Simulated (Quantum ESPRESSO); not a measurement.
Set up this calculation in Quantum ESPRESSO 7.5, as an ASE script.

```
Task                   : equation of state
Functional             : revPBE
Dispersion             : D4
Potentials or basis    : PseudoDojo 0.4.1 SR PBE standard
Cutoff                 : 898 eV
Density cutoff         : 3592 eV
k mesh                 : 8 × 8 × 8
Occupations            : fermi-dirac, width 0.05 eV
Spin                   : no spin polarisation
Dispersion computed by : dftd4 4.3.1 through ASE
Mixing beta            : 0.5
Most SCF iterations    : 120
SCF threshold          : 4e-10 Ry
```

The structure of HgS lies in POSCAR:

```
HgS
1.0
    0.0000000000      2.9258500000      2.9258500000
    2.9258500000      0.0000000000      2.9258500000
    2.9258500000      2.9258500000      0.0000000000
Hg S
1 1
Direct
    0.0000000000      0.0000000000      0.0000000000
    0.7500000000      0.7500000000      0.7500000000
```

Measurements of this composition are mostly on another form, of space group No. 152.

One way to write it, as run:

run.py

```python
import numpy as np
from ase.calculators.espresso import Espresso, EspressoProfile
from ase.io import read

atoms = read('POSCAR')

input_data = {
    'control': {'calculation': 'scf', 'prefix': 'pwscf', 'outdir': './tmp', 'tprnfor': True, 'tstress': True, 'disk_io': 'nowf'},
    'system': {'ecutwfc': 66.0, 'nbnd': 20, 'input_dft': 'revpbe', 'occupations': 'smearing', 'smearing': 'fd', 'degauss': 0.00367493},
    'electrons': {'conv_thr': 4e-10, 'electron_maxstep': 120, 'mixing_beta': 0.5},
}
pseudopotentials = {'S': 'S.upf', 'Hg': 'Hg.upf'}
profile = EspressoProfile(command='pw.x', pseudo_dir='pseudo')
dft = Espresso(profile=profile, input_data=input_data, pseudopotentials=pseudopotentials, kpts=(8, 8, 8), koffset=(0, 0, 0))
from ase.calculators.mixing import SumCalculator
from dftd4.ase import DFTD4
d4 = DFTD4(method='revpbe')
atoms.calc = SumCalculator([dft, d4])

from ase.eos import EquationOfState
from ase.units import GPa
cell, v, e = atoms.cell.copy(), [], []
for x in [0.94, 0.96, 0.98, 1.0, 1.02, 1.04, 1.06]:
    atoms.set_cell(cell * x ** (1 / 3), scale_atoms=True)
    v.append(atoms.get_volume() / len(atoms))
    e.append(atoms.get_potential_energy() / len(atoms))
    print(f'V {v[-1]:.6f} A^3/atom  E {e[-1]:.8f} eV/atom')
v0, e0, b0 = EquationOfState(v, e, eos='birchmurnaghan').fit()
print(f'V0 {v0:.5f} A^3/atom  E0 {e0:.6f} eV/atom  B0 {b0 / GPa:.2f} GPa')
```

Potentials or basis: PseudoDojo 0.4.1 SR PBE standard.

The run is started by

```sh
$ OMP_NUM_THREADS=1 python run.py
```

Results of the run:

```json
{
  "Equilibrium volume": "25.72 Å³/atom",
  "Bulk modulus": "55 GPa",
  "Pressure derivative of the bulk modulus": "5.0"
}
```

Caveat: the potentials were made for another functional, which shifts forces and pressure.

It took 2.7 min on 1 thread of AMD EPYC 7B13 (Zen 3), with other jobs on the host, peak memory 0.1 GiB.
